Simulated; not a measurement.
HgS:

```
Hg S
1.0
     0.00000    2.79076    2.79076
     2.79076    0.00000    2.79076
     2.79076    2.79076    0.00000
Hg S
1 1
Cartesian
  0.0000 0.0000 0.0000
  2.7908 2.7908 2.7908
```

Measurements of this composition are mostly on another form, of space group No. 152.

| Quantity | Value |
| --- | --- |
| Program | unnamed code |
| Task | relaxation of cell and atoms |
| Functional | revPBE |
| Dispersion | D4 |
| Potentials or basis | all-electron LAPW, scalar-relativistic |
| Basis error allowed | 0.001 eV/atom |
| k mesh | 8 × 8 × 8 |
| Occupations | fermi-dirac, width 0.05 eV |
| Spin | no spin polarisation |

At the start: volume 21.74 Å³/atom.

**Question.** Where does the relaxation end?

**Answer.** Over 5 steps the energy falls by 15.6 meV/atom and the volume is 20.51 Å³/atom (-5.6 %); space group Fm-3m (No. 225, to 0.05 Å).

The path:
```tsv
step	energy change (eV)	largest force (eV/Å)	volume (Å³)
1	0.0000	0.0000	43.47
2	-0.0171	0.0000	39.51
3	-0.0311	0.0000	41.20
4	-0.0313	0.0000	41.02
5	-0.0313	0.0000	41.02
```

Final structure:
```
CELL_PARAMETERS angstrom
0.00000 2.73738 2.73738
2.73738 0.00000 2.73738
2.73738 2.73738 0.00000
ATOMIC_POSITIONS crystal
Hg 0.00000 0.00000 0.00000
S 0.50000 0.50000 0.50000
```

Timing: the revPBE+D4 cell relaxation behind this (2 atoms in its input) took 19 s on one thread of Arm Neoverse V2, with a peak memory of 0.3 GiB. Launch command: `dft run input.yaml --threads 1 --pin off --max-ram 3072MiB --backend cpu --events-out ev --progress --plain --runs-dir out`. The host was shared with other jobs. The program was a development build.
